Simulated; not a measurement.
## SnPt under changes of volume

One of the cells (19.814 Å³/atom); the others are scaled copies at fixed shape and fractional positions:

```
Pt Sn
1.0
     4.10140    0.00000    0.00000
    -2.05070    3.55192    0.00000
     0.00000    0.00000    5.44050
Pt Sn
2 2
Direct
  0.00000 0.00000 0.50000
  0.00000 0.00000 0.00000
  0.66667 0.33333 0.75000
  0.33333 0.66667 0.25000
```

- Program: an electronic-structure code
- Functional: PBEsol
- Potentials or basis: built-in PAW
- Cutoff: 420 eV (not typed: the program's choice for these potentials)
- k mesh: 8 × 8 × 5
- Occupations: fermi-dirac, width 0.05 eV
- Spin: no spin polarisation

```csv
volume (Å³/atom),energy over the lowest point (meV/atom),pressure (GPa)
18.625,51.49,13.0
19.022,24.76,8.7
19.418,8.01,4.9
19.814,?,?
20.210,0.00,-1.4
20.607,6.78,-4.0
21.003,19.66,-6.3
```

Problem. What does the run at 19.814 Å³/atom give?

Solution. Energy over the lowest point 0.10 meV/atom; pressure 1.6 GPa.

Worked out: A Birch-Murnaghan fit of order 3 (a polynomial in V^(-2/3)) to the other rows has its minimum at 20.02 Å³/atom with B0 = V·E''(V) = 149 GPa and B' = 5.2 at fixed shape and positions, which overstates the stiffness. It gives 0.11 meV/atom at 19.814 Å³/atom, against the run's 0.10, and -dE/dV = 1.6 GPa, against 1.6.

Energies are extrapolated to zero smearing.

Caveats: the PAW data sets come from PBE, with cores solved anew for the run's functional, which leaves a small shift of forces and pressure.

Time and hardware: 7 timed runs behind this (PBEsol single point; inputs of 4 atoms) took 3.4 to 5 s of wall time each (median 3.7 s), on one thread of Intel Xeon at 2.3 GHz. Launch command: `dft run input.yaml --threads 1 --pin off --max-ram 3584MiB --backend cpu --events-out ev --progress --plain --runs-dir out`. The hosts were shared with other jobs. The program was a development build.
